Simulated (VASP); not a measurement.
# Ti2C (R-3m) in VASP: settings compared

The runs below take Ti2C through relaxation of cell and atoms, single point, with PBEsol+U, LDA.

All numbers are computed with VASP 6.6.1; they aren't measurements. Logs are shortened: lines on timing, memory, paths and dates and some standing lists are left out, and cuts for length are marked.

**1. The structure**

The structure is trigonal, space group R-3m (No. 166). Conventional cell: a = 3.081 Å, b = 3.081 Å, c = 14.441 Å, α = 90.00°, β = 90.00°, γ = 120.00°. Around Ti (site symmetry 3m) lie 3 C at 2.11 Å. Around C (site symmetry -3m) lie 6 Ti at 2.11 Å.

The cell comes from a database or a generator and needn't be the stable form of this composition.

**2. Relaxation of cell and atoms, PBEsol+U**

INCAR reads:

```
  ALGO = Normal
  EDIFF = 1E-6
  EDIFFG = -0.01
  ENCUT = 600
  GGA = PS
  IBRION = 2
  ISIF = 3
  ISMEAR = -1
  LASPH = True
  LCHARG = False
  LDAU = True
  LDAUJ = 0 0
  LDAUL = 2 -1
  LDAUPRINT = 1
  LDAUTYPE = 2
  LDAUU = 3 0
  LMAXMIX = 4
  LREAL = False
  LWAVE = False
  NELM = 100
  NSW = 40
  PREC = Accurate
  SIGMA = 0.05
```

KPOINTS reads:

```
k-points
0
Gamma
  10 10 10
```

POSCAR reads:

```
Ti2C
1.0
    1.5406981810      0.8895225095      4.8137698526
   -1.5406981810      0.8895225095      4.8137698526
    0.0000000000     -1.7790450191      4.8137698526
Ti C
2 1
Direct
    0.7545021700      0.7545021700      0.7545021700
    0.2454978300      0.2454978300      0.2454978300
    0.5000000000      0.5000000000      0.5000000000
```

Potentials or basis: VASP PAW PBE potentials, release 64 (Ti_sv, C).

Run with:

```
$ cat potpaw_PBE.64/Ti_sv/POTCAR potpaw_PBE.64/C/POTCAR > POTCAR
$ mpirun -np 1 vasp_std > vasp.out
```

OUTCAR:

```text
EDIFF = 1E-6
   EDIFFG = -0.01
   ENCUT = 600
   GGA = PS
   IBRION = 2
   ISIF = 3
   ISMEAR = -1
   LASPH = True
   LREAL = False
   NELM = 100
   NSW = 40
   PREC = Accurate

 ion  position               nearest neighbor table
   1  0.755  0.755  0.755-   3 2.11   3 2.11   3 2.11   2 2.89   2 2.89   2 2.89
   2  0.245  0.245  0.245-   3 2.11   3 2.11   3 2.11   1 2.89   1 2.89   1 2.89
   3  0.500  0.500  0.500-   2 2.11   2 2.11   1 2.11   1 2.11   2 2.11   1 2.11

  LATTYP: Found a trigonal (rhomboedric) cell.
 ALAT       =     5.1319958470
 COS(alpha) =     0.8197428323

  Lattice vectors:

 A1 = (   1.5406981810,   0.8895225095,   4.8137698526)
 A2 = (  -1.5406981810,   0.8895225095,   4.8137698526)
 A3 = (   0.0000000000,  -1.7790450191,   4.8137698526)

Analysis of symmetry for initial positions (statically):
=====================================================================
 Subroutine PRICEL returns:
 Original cell was already a primitive cell.

 Routine SETGRP: Setting up the symmetry group for a
 trigonal (rhombohedral) supercell.

 Subroutine GETGRP returns: Found 12 space group operations
 (whereof 12 operations were pure point group operations)
 out of a pool of 12 trial point group operations.

The static configuration has the point symmetry D_3d.

Analysis of symmetry for dynamics (positions and initial velocities):
=====================================================================
 Subroutine PRICEL returns:
 Original cell was already a primitive cell.

 Routine SETGRP: Setting up the symmetry group for a
 trigonal (rhombohedral) supercell.

 Subroutine GETGRP returns: Found 12 space group operations
 (whereof 12 operations were pure point group operations)
 out of a pool of 12 trial point group operations.

The dynamic configuration has the point symmetry D_3d.

 Subroutine INISYM returns: Found 12 space group operations
 (whereof 12 operations are pure point group operations),
 and found     1 'primitive' translations

----------------------------------------------------------------------------------------

                                     Primitive cell

  volume of cell :      39.5832

  direct lattice vectors                    reciprocal lattice vectors
     1.540698181  0.889522510  4.813769853     0.324528195  0.187366441  0.069245798
    -1.540698181  0.889522510  4.813769853    -0.324528195  0.187366441  0.069245798
     0.000000000 -1.779045019  4.813769853     0.000000000 -0.374732882  0.069245798

  length of vectors
     5.131995847  5.131995847  5.131995847     0.381077044  0.381077044  0.381077044

  position of ions in fractional coordinates (direct lattice)
     0.754502170  0.754502170  0.754502170
     0.245497830  0.245497830  0.245497830
     0.500000000  0.500000000  0.500000000

  ion indices of the primitive-cell ions
   primitive index   ion index
                 1           1
                 2           2
                 3           3

----------------------------------------------------------------------------------------

 KPOINTS: k-points

Automatic generation of k-mesh.
 Grid dimensions read from file:
 generate k-points for:   10   10   10
[... 113 lines left out ...]
  ext. energy  EPLUGINS =         0.00000000
  ---------------------------------------------------
  free energy    TOTEN  =       -23.82559900 eV

  energy without entropy =      -23.80645513  energy(sigma->0) =      -23.81602706

------------------------ aborting loop because EDIFF is reached ----------------------------------------

  FORCE on cell =-STRESS in cart. coord.  units (eV):
  Direction    XX          YY          ZZ          XY          YZ          ZX
  --------------------------------------------------------------------------------------
  -------------------------------------------------------------------------------------
  Total        0.5835940      0.5835940      0.6434618      0.0000000     -0.0000000      0.0000000
  in kB       23.6216551     23.6216551     26.0448734      0.0000000     -0.0000000      0.0000000
  external PRESSURE =      24.4293945 kB  Pullay stress =       0.0000000 kB
[... 166 lines left out ...]
  FREE ENERGIE OF THE ION-ELECTRON SYSTEM (eV)
  ---------------------------------------------------
  free  energy   TOTEN  =       -23.8298900108 eV

  energy  without entropy=      -23.8105177739  energy(sigma->0) =      -23.82020389

atom =   1  type =  1  l = 2

 onsite density matrix

spin component  1

  0.1901 -0.0000 -0.0000  0.0188  0.0000
 -0.0000  0.1967 -0.0000 -0.0000  0.0188
 -0.0000 -0.0000  0.1419 -0.0000 -0.0000
  0.0188 -0.0000 -0.0000  0.1967 -0.0000
  0.0000  0.0188 -0.0000 -0.0000  0.1901

spin component  2

  0.1901 -0.0000 -0.0000  0.0188  0.0000
 -0.0000  0.1967 -0.0000 -0.0000  0.0188
 -0.0000 -0.0000  0.1419 -0.0000 -0.0000
  0.0188 -0.0000 -0.0000  0.1967 -0.0000
  0.0000  0.0188 -0.0000 -0.0000  0.1901

 occupancies and eigenvectors

  o =  0.1419  v =  0.0000  0.0000 -1.0000 -0.0000 -0.0000  0.0000  0.0000  0.0000  0.0000  0.0000      0.0000  0.0000  0.0000  0.0000  0.0000  0.0000  0.0000  0.0000  0.0000  0.0000
  o =  0.1419  v =  0.0000  0.0000  0.0000  0.0000  0.0000  0.0000  0.0000 -1.0000 -0.0000 -0.0000      0.0000  0.0000  0.0000  0.0000  0.0000  0.0000  0.0000  0.0000  0.0000  0.0000
  o =  0.1743  v =  0.0000 -0.6433 -0.0000 -0.0000  0.7656  0.0000  0.0000  0.0000  0.0000  0.0000      0.0000  0.0000  0.0000  0.0000  0.0000  0.0000  0.0000  0.0000  0.0000  0.0000
  o =  0.1743  v =  0.0000  0.0000  0.0000  0.0000  0.0000  0.0000 -0.6433 -0.0000 -0.0000  0.7656      0.0000  0.0000  0.0000  0.0000  0.0000  0.0000  0.0000  0.0000  0.0000  0.0000
  o =  0.1743  v =  0.0000  0.0000  0.0000  0.0000  0.0000 -0.7656  0.0000 -0.0000  0.6433  0.0000      0.0000  0.0000  0.0000  0.0000  0.0000  0.0000  0.0000  0.0000  0.0000  0.0000
  o =  0.1743  v = -0.7656  0.0000 -0.0000  0.6433  0.0000  0.0000  0.0000  0.0000  0.0000  0.0000      0.0000  0.0000  0.0000  0.0000  0.0000  0.0000  0.0000  0.0000  0.0000  0.0000
  o =  0.2126  v =  0.6433  0.0000 -0.0000  0.7656  0.0000  0.0000  0.0000  0.0000  0.0000  0.0000      0.0000  0.0000  0.0000  0.0000  0.0000  0.0000  0.0000  0.0000  0.0000  0.0000
  o =  0.2126  v =  0.0000  0.0000  0.0000  0.0000  0.0000  0.6433  0.0000 -0.0000  0.7656  0.0000      0.0000  0.0000  0.0000  0.0000  0.0000  0.0000  0.0000  0.0000  0.0000  0.0000
  o =  0.2126  v =  0.0000 -0.7656  0.0000  0.0000 -0.6433  0.0000  0.0000  0.0000  0.0000  0.0000      0.0000  0.0000  0.0000  0.0000  0.0000  0.0000  0.0000  0.0000  0.0000  0.0000
  o =  0.2126  v =  0.0000  0.0000  0.0000  0.0000  0.0000  0.0000 -0.7656  0.0000  0.0000 -0.6433      0.0000  0.0000  0.0000  0.0000  0.0000  0.0000  0.0000  0.0000  0.0000  0.0000

atom =   2  type =  1  l = 2

 onsite density matrix

spin component  1

  0.1901 -0.0000  0.0000  0.0188 -0.0000
 -0.0000  0.1967 -0.0000 -0.0000  0.0188
  0.0000 -0.0000  0.1419 -0.0000 -0.0000
  0.0188 -0.0000 -0.0000  0.1967 -0.0000
 -0.0000  0.0188 -0.0000 -0.0000  0.1901

spin component  2

  0.1901 -0.0000  0.0000  0.0188 -0.0000
 -0.0000  0.1967 -0.0000 -0.0000  0.0188
  0.0000 -0.0000  0.1419 -0.0000 -0.0000
  0.0188 -0.0000 -0.0000  0.1967 -0.0000
 -0.0000  0.0188 -0.0000 -0.0000  0.1901

 occupancies and eigenvectors

  o =  0.1419  v =  0.0000 -0.0000  1.0000  0.0000  0.0000  0.0000  0.0000  0.0000  0.0000  0.0000      0.0000  0.0000  0.0000  0.0000  0.0000  0.0000  0.0000  0.0000  0.0000  0.0000
  o =  0.1419  v =  0.0000  0.0000  0.0000  0.0000  0.0000  0.0000 -0.0000  1.0000  0.0000  0.0000      0.0000  0.0000  0.0000  0.0000  0.0000  0.0000  0.0000  0.0000  0.0000  0.0000
  o =  0.1743  v =  0.0000 -0.6433 -0.0000  0.0000  0.7656  0.0000  0.0000  0.0000  0.0000  0.0000      0.0000  0.0000  0.0000  0.0000  0.0000  0.0000  0.0000  0.0000  0.0000  0.0000
  o =  0.1743  v =  0.0000  0.0000  0.0000  0.0000  0.0000  0.0000 -0.6433 -0.0000  0.0000  0.7656      0.0000  0.0000  0.0000  0.0000  0.0000  0.0000  0.0000  0.0000  0.0000  0.0000
  o =  0.1743  v =  0.0000  0.0000  0.0000  0.0000  0.0000 -0.7656  0.0000  0.0000  0.6433 -0.0000      0.0000  0.0000  0.0000  0.0000  0.0000  0.0000  0.0000  0.0000  0.0000  0.0000
  o =  0.1743  v = -0.7656  0.0000  0.0000  0.6433 -0.0000  0.0000  0.0000  0.0000  0.0000  0.0000      0.0000  0.0000  0.0000  0.0000  0.0000  0.0000  0.0000  0.0000  0.0000  0.0000
  o =  0.2126  v =  0.6433  0.0000  0.0000  0.7656 -0.0000  0.0000  0.0000  0.0000  0.0000  0.0000      0.0000  0.0000  0.0000  0.0000  0.0000  0.0000  0.0000  0.0000  0.0000  0.0000
  o =  0.2126  v =  0.0000  0.0000  0.0000  0.0000  0.0000  0.6433  0.0000  0.0000  0.7656 -0.0000      0.0000  0.0000  0.0000  0.0000  0.0000  0.0000  0.0000  0.0000  0.0000  0.0000
  o =  0.2126  v =  0.0000  0.7656 -0.0000  0.0000  0.6433  0.0000  0.0000  0.0000  0.0000  0.0000      0.0000  0.0000  0.0000  0.0000  0.0000  0.0000  0.0000  0.0000  0.0000  0.0000
  o =  0.2126  v =  0.0000  0.0000  0.0000  0.0000  0.0000  0.0000  0.7656 -0.0000  0.0000  0.6433      0.0000  0.0000  0.0000  0.0000  0.0000  0.0000  0.0000  0.0000  0.0000  0.0000

--------------------------------------- Ionic step        6  -------------------------------------------

 number of electron      28.0000002 magnetization

 Free energy of the ion-electron system (eV)
  ---------------------------------------------------
  ext. energy  EPLUGINS =         0.00000000
  ---------------------------------------------------
  free energy    TOTEN  =       -23.82989375 eV

  energy without entropy =      -23.81053857  energy(sigma->0) =      -23.82021616

 E-fermi :   8.6016     XC(G=0): -11.9505

 val. band max:        8.5890952450   @ k =  -0.4000   0.5000   0.4000
 cond. band min:       8.6027227470   @ k =  -0.4000   0.5000   0.4000
 fundamental gap:      0.0136275021
 Fermi energy:         8.6015772211

 k-point     1 :       0.0000    0.0000    0.0000
  band No.  band energies     occupation
      1     -48.8291      2.00000
      2     -48.7348      2.00000
      3     -25.4589      2.00000
      4     -24.9620      2.00000
      5     -24.9620      2.00000
      6     -24.9300      2.00000
[... 481 lines left out ...]
      5     -25.0886      2.00000
      6     -25.0419      2.00000
[... 10 lines left out ...]
     17      11.0401      0.00000
     18      11.2271      0.00000

 [... further k-points ...]

------------------------ aborting loop because EDIFF is reached ----------------------------------------

  FORCE on cell =-STRESS in cart. coord.  units (eV):
  Direction    XX          YY          ZZ          XY          YZ          ZX
  --------------------------------------------------------------------------------------
  -------------------------------------------------------------------------------------
  Total        0.0090021      0.0090021     -0.0148234      0.0000000      0.0000000      0.0000000
  in kB        0.3608552      0.3608552     -0.5942062      0.0000000      0.0000000      0.0000000
  external PRESSURE =       0.0425014 kB  Pullay stress =       0.0000000 kB
[... 18 lines left out ...]
  FREE ENERGIE OF THE ION-ELECTRON SYSTEM (eV)
  ---------------------------------------------------
  free  energy   TOTEN  =       -23.8298937499 eV

  energy  without entropy=      -23.8105385685  energy(sigma->0) =      -23.82021616

 reached required accuracy - stopping structural energy minimisation
```

It took 14 min on 1 thread of Intel Xeon Platinum 8559C (Emerald Rapids), shared host; peak memory 0.33 GiB.

What came out:

```
Free energy                            : -23.8299 eV
Relaxed volume                         : 13.32 Å³/atom
Relaxed cell                           : a = 5.150 Å, b = 5.150 Å, c = 5.150 Å, α = 34.93°, β = 34.93°, γ = 34.93°
Space group after relaxing (to 0.05 Å) : R-3m (No. 166)
Energy gained by relaxing              : 1.4 meV/atom
Ionic steps                            : 6
Pressure after relaxing                : 0.0 GPa
Largest force after relaxing           : 0.004 eV/Å
Band gap on the k mesh                 : none (metal or under the smearing width)
```

Forces on the atoms (eV/Å):
```
Ti   0.000  0.000 -0.004
Ti   0.000  0.000  0.004
C    0.000  0.000  0.000
```

Stress tensor (GPa, compression positive):
```
 0.04  0.00  0.00
 0.00  0.04  0.00
 0.00  0.00 -0.06
```

The path:
```tsv
step	energy change (eV)	largest force (eV/Å)	pressure (GPa)	volume (Å³)
1	0.0000	0.2361	2.44	39.58
2	0.0071	0.3131	-3.91	40.75
3	-0.0043	0.0193	-0.08	40.02
4	-0.0043	0.0239	-0.06	40.01
5	-0.0043	0.0102	0.00	39.98
6	-0.0043	0.0035	0.00	39.97
```

Final structure:
```cif
data_structure
_symmetry_space_group_name_H-M 'P 1'
_symmetry_Int_Tables_number 1
_cell_length_a 5.1497
_cell_length_b 5.1497
_cell_length_c 5.1497
_cell_angle_alpha 34.929
_cell_angle_beta 34.929
_cell_angle_gamma 34.929
_cell_volume 39.97
loop_
_atom_site_label
_atom_site_type_symbol
_atom_site_fract_x
_atom_site_fract_y
_atom_site_fract_z
_atom_site_occupancy
Ti1 Ti 0.75410 0.75410 0.75410 1
Ti2 Ti 0.24590 0.24590 0.24590 1
C1 C 0.50000 0.50000 0.50000 1
```

Levels at points of the mesh, in eV from the Fermi level:
```
           k point  band 12  band 13  band 14  band 15  band 16  band 17
(0.00, 0.00, 0.00)    -2.56    -2.47     0.57     0.57     1.13     1.92
(0.50, 0.00, 0.00)    -2.52    -1.32    -1.15     0.02     1.81     2.66
(0.50, 0.50, 0.00)    -2.66    -1.60    -1.17     0.73     2.53     2.84
(0.50, 0.50, 0.50)    -2.42    -0.98     0.17     0.91     0.91     1.77
```

Eigenvalues of the final occupation matrices:
| site | spin | trace | eigenvalues |
| --- | --- | --- | --- |
| site 1 d | 1 | 0.92 | 0.14 0.17 0.17 0.21 0.21 |
| site 1 d | 2 | 0.92 | 0.14 0.17 0.17 0.21 0.21 |
| site 2 d | 1 | 0.92 | 0.14 0.17 0.17 0.21 0.21 |
| site 2 d | 2 | 0.92 | 0.14 0.17 0.17 0.21 0.21 |

Caveat: the PAW data sets were made with another functional, which shifts forces and pressure a little; U without spin polarisation on a metal has little footing; the U is typed as a test and isn't derived for this compound.

(Continued in part 2 of 2.)
